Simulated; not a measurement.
**Relaxing SrCd**

All numbers below come from DFT r2SCAN, scalar-relativistic, plane waves, PAW. Run with 500 eV cutoff, 10×10×10 k-mesh, Gaussian smearing of 0.10 eV, no spin polarisation.

What was changed: relaxed at 2 GPa.

Command:

```bash
dft run input.yaml --threads 1 --pin off --max-ram 2560MiB --backend cpu --events-out ev --progress --plain --runs-dir out
```

Input:

```yaml
crystal:
  lattice:
    - [4.0184644049, 0.0, 0.0]
    - [0.0, 4.0184644049, 0.0]
    - [0.0, 0.0, 4.0184644049]
  atoms:
    - { symbol: Sr, position: [0.5, 0.5, 0.5] }
    - { symbol: Cd, position: [0.0, 0.0, 0.0] }
basis:
  ecutwfc: 500
kpoints:
  mp_grid: { grid: [10, 10, 10] }
hamiltonian:
  xc: r2scan
scf:
  occupations: { method: gaussian, width: 0.1 }
output:
  forces: true
  stress: true
  eigenvalues: true
relax:
  adjacent_minimum: "off"
  f_tol: 0.008
  max_steps: 50
  cell: { stress_tol: 0.08, p_target: 2.0 }
```

F is the free energy. Steps run on the plane waves of an earlier cell, but the last one, and at times one on the way, on a freshly chosen basis, so a repeated geometry can differ a little in energy. The relaxation lowers the enthalpy F + PV at the target pressure, so F itself can rise.

Steps:

```csv
step,F − F(1) (eV),largest force component (eV/Å),V (Å³/atom),P (GPa)
1,0.0000,0.000,32.445,0.55
2,0.0152,0.000,31.288,1.68
3,0.0223,0.000,30.973,2.02
4,0.0230,0.000,30.973,2.01
```

Relaxed structure:

```cif
data_structure
_symmetry_space_group_name_H-M 'P 1'
_symmetry_Int_Tables_number 1
_cell_length_a 3.9568
_cell_length_b 3.9568
_cell_length_c 3.9568
_cell_angle_alpha 90.000
_cell_angle_beta 90.000
_cell_angle_gamma 90.000
_cell_volume 61.95
loop_
_atom_site_label
_atom_site_type_symbol
_atom_site_fract_x
_atom_site_fract_y
_atom_site_fract_z
_atom_site_occupancy
Sr1 Sr 0.50000 0.50000 0.50000 1
Cd1 Cd 0.00000 0.00000 0.00000 1
```

Symmetry: Pm-3m, No. 221, cubic system. The conventional cell has a = 3.957 Å, b = 3.957 Å, c = 3.957 Å, α = 90.00°, β = 90.00°, γ = 90.00°. Sr (site symmetry m-3m) has 8 Cd at 3.43 Å as nearest neighbours. Cd (site symmetry m-3m) has 8 Sr at 3.43 Å as nearest neighbours.

The run converged. The run took 38 s on 1 thread of Arm Neoverse V1 (shared host), peak memory 0.49 GiB.